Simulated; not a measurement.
Molecular dynamics on a 1×1×1 supercell (5 atoms) of CsGeBr3 (R3m), relaxed with r2SCAN. Forces come from PBEsol in a plane-wave code: constant energy and volume (NVE), velocities drawn at 450 K, steps of 2 fs. Computed, non-magnetic; the trajectory is short and the cell small, so nothing here is a converged average.

```yaml
crystal:
  lattice:
    - [3.9788868254, 2.2972113797, 3.3919451772]
    - [-3.9788868254, 2.2972113797, 3.3919451772]
    - [0.0, -4.5944227595, 3.3919451772]
  atoms:
    - { symbol: Cs, position: [0.0011018915, 0.0011018915, 0.0011018915] }
    - { symbol: Ge, position: [0.4748105637, 0.4748105637, 0.4748105637] }
    - { symbol: Br, position: [0.0318347507, 0.505126397, 0.505126397] }
    - { symbol: Br, position: [0.505126397, 0.505126397, 0.0318347507] }
    - { symbol: Br, position: [0.505126397, 0.0318347507, 0.505126397] }
kpoints:
  mp_grid: { grid: [2, 2, 2] }
hamiltonian:
  xc: pbesol
scf:
  occupations: { method: fermi_dirac, width: 0.039 }
md:
  ensemble: nve
  temperature: 450
  timestep: 2.0
  n_steps: 20
  initial_velocities: maxwell_boltzmann
  seed: 3299
```

Command: `dft run input.yaml --threads 4 --pin off --max-ram 4608MiB --backend cpu --events-out ev --progress --plain --runs-dir out`.

Task: It took 8.6 s on 4 threads of Arm Neoverse V2 (shared host). What peak of host memory did it reach?

Result: About 0.51 GiB.

| step | t (fs) | T (K) | free energy F from step 0 (meV/atom) | kinetic energy (meV/atom) | largest force (eV/Å) |
| --- | --- | --- | --- | --- | --- |
| 0 | 0 | 450 | 0.0 | 46.5 | 0.42 |
| 1 | 2 | 458 | -0.8 | 47.3 | 0.37 |
| 2 | 4 | 464 | -1.5 | 48.0 | 0.30 |
| 3 | 6 | 470 | -2.1 | 48.6 | 0.24 |
| 4 | 8 | 474 | -2.4 | 49.0 | 0.18 |
| 5 | 10 | 476 | -2.6 | 49.2 | 0.14 |
| 6 | 12 | 476 | -2.7 | 49.2 | 0.13 |
| 7 | 14 | 474 | -2.5 | 49.0 | 0.17 |
| 8 | 16 | 470 | -2.1 | 48.6 | 0.24 |
| 9 | 18 | 464 | -1.5 | 48.0 | 0.32 |
| 10 | 20 | 457 | -0.7 | 47.2 | 0.40 |
| 11 | 22 | 447 | 0.3 | 46.3 | 0.49 |
| 12 | 24 | 437 | 1.4 | 45.2 | 0.57 |
| 13 | 26 | 425 | 2.6 | 43.9 | 0.66 |
| 14 | 28 | 412 | 3.9 | 42.6 | 0.73 |
| 15 | 30 | 399 | 5.3 | 41.3 | 0.81 |
| 16 | 32 | 386 | 6.7 | 39.9 | 0.88 |
| 17 | 34 | 373 | 8.0 | 38.6 | 0.94 |
| 18 | 36 | 361 | 9.2 | 37.3 | 1.00 |
| 19 | 38 | 350 | 10.4 | 36.2 | 1.04 |
| 20 | 40 | 341 | 11.3 | 35.2 | 1.08 |

The temperature goes from 450 K to 341 K in 40 fs. The conserved energy stays within 0.02 meV an atom. By the last step the atoms have moved 0.13 Å in the root mean square, the drift of the whole cell taken out, 0.21 Å at most.

Positions (Å) and forces (eV/Å) at step 20:
```
Cs   0.022  -0.011   0.001     0.002   0.017  -0.016
Ge   0.003   0.103   4.664    -0.037  -0.517   0.946
Br  -1.866  -1.235   3.672    -0.197  -0.083  -0.159
Br  -0.005   2.230   3.577    -0.025   0.709  -0.544
Br   1.832  -1.072   3.523     0.257  -0.126  -0.228
```
